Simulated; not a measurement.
Yb:

```
Yb
1.0
     3.87990    0.00000    0.00000
    -1.93995    3.36009    0.00000
     0.00000    0.00000    6.38590
Yb
2
Direct
  0.66667 0.33333 0.75000
  0.33333 0.66667 0.25000
```

This isn't the form of Yb at room conditions, which is fcc.

* Program: an electronic-structure code
* Task: relaxation of cell and atoms
* Functional: PBEsol
* Potentials or basis: built-in PAW
* Cutoff: 420 eV (not typed: the program's choice for these potentials)
* k mesh: 8 × 8 × 4
* Occupations: fermi-dirac, width 0.05 eV
* Spin: collinear spin, ferromagnetic start
* Starting moments: [1.0, 1.0] μB

At the start: volume 41.63 Å³/atom.

Q: Where does the relaxation end?

A: It ends after 8 steps and the volume is 32.17 Å³/atom (-22.7 %); space group P6_3/mmc (No. 194, to 0.05 Å); moment 0.00 μB per cell.

Step by step:
| step | energy change (eV) | largest force (eV/Å) | volume (Å³) |
| --- | --- | --- | --- |
| 1 | 0.0000 | 0.0000 | 83.25 |
| 2 | -0.1370 | 0.0000 | 75.91 |
| 3 | -0.2397 | 0.0000 | 66.05 |
| 4 | -0.2425 | 0.0000 | 64.19 |
| 5 | -0.2425 | 0.0000 | 64.58 |
| 6 | -0.2399 | 0.0000 | 64.58 |
| 7 | -0.2400 | 0.0000 | 64.34 |
| 8 | -0.2399 | 0.0000 | 64.34 |

Final structure:
```xyz
2
Lattice="3.5678 0.0000 0.0000 -1.7839 3.0898 0.0000 0.0000 0.0000 5.8365" Properties=species:S:1:pos:R:3 pbc="T T T"
Yb    1.7839    1.0299    4.3774
Yb    0.0000    2.0599    1.4591
```

Caveat: the volume moved by over 15 %; the plane-wave basis is chosen anew once the cell has moved, so the energies of steps on either side of that aren't comparable; the PAW data sets come from PBE, with cores solved anew for the run's functional, which leaves a small shift of forces and pressure; the starting moments weren't kept.

The PBEsol cell relaxation behind this (2 atoms in its input) took 3.6 min of wall time on 2 threads of Intel Xeon at 2.5 GHz (Skylake/Cascade Lake), with a peak memory of 0.47 GiB. Launch command: `dft run input.yaml --threads 2 --pin off --max-ram 5632MiB --backend cpu --events-out ev --progress --plain --runs-dir out`. The host was shared with other jobs. The program was a development build.
